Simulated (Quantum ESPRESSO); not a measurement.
## SbAs under changes of volume

One of the cells (26.599 Å³/atom); the others are scaled copies at fixed shape and fractional positions:

```
Sb As
1.0
     2.03271    1.17359    3.71659
    -2.03271    1.17359    3.71659
     0.00000   -2.34718    3.71659
Sb As
1 1
Direct
  0.77090 0.77090 0.77090
  0.22910 0.22910 0.22910
```

The cell is a database's computed one.

| Item | Value |
| --- | --- |
| Program | Quantum ESPRESSO 7.5 |
| Functional | PBEsol |
| Potentials or basis | GBRV 1.5 PBEsol |
| Cutoff | 612 eV |
| Density cutoff | 4898 eV |
| k mesh | 8 × 8 × 8 |
| Occupations | fermi-dirac, width 0.05 eV |
| Spin | no spin polarisation |

```csv
volume (Å³/atom),energy over the lowest point (meV/atom),pressure (GPa),largest force (eV/Å)
25.003,7.80,2.5,0.541
25.535,1.44,1.0,0.391
26.067,0.00,-0.4,0.254
26.599,?,?,?
27.131,9.97,-2.8,0.011
27.663,20.51,-3.8,0.098
28.194,34.25,-4.7,0.199
```

What does the run at 26.599 Å³/atom give?

Energy over the lowest point 2.99 meV/atom; pressure -1.7 GPa; largest force 0.128 eV/Å.

Worked out: A Birch-Murnaghan fit of order 3 (a polynomial in V^(-2/3)) to the other rows has its minimum at 25.97 Å³/atom with B0 = V·E''(V) = 66 GPa and B' = 4.2 at fixed shape and positions, which overstates the stiffness. It gives 3.00 meV/atom at 26.599 Å³/atom, against the run's 2.99, and -dE/dV = -1.5 GPa, against -1.7.

Energies are extrapolated to zero smearing.

Timing: 7 timed runs behind this (PBEsol single point; inputs of 2 atoms) took 19 to 24 s of wall time each (median 21 s), on 2 MPI ranks of Arm Neoverse V2. Launch command: `OMP_NUM_THREADS=1 mpirun -n 2 pw.x -nk 2 -in pw.in > pw.out`. The hosts were shared, so the times are rough.
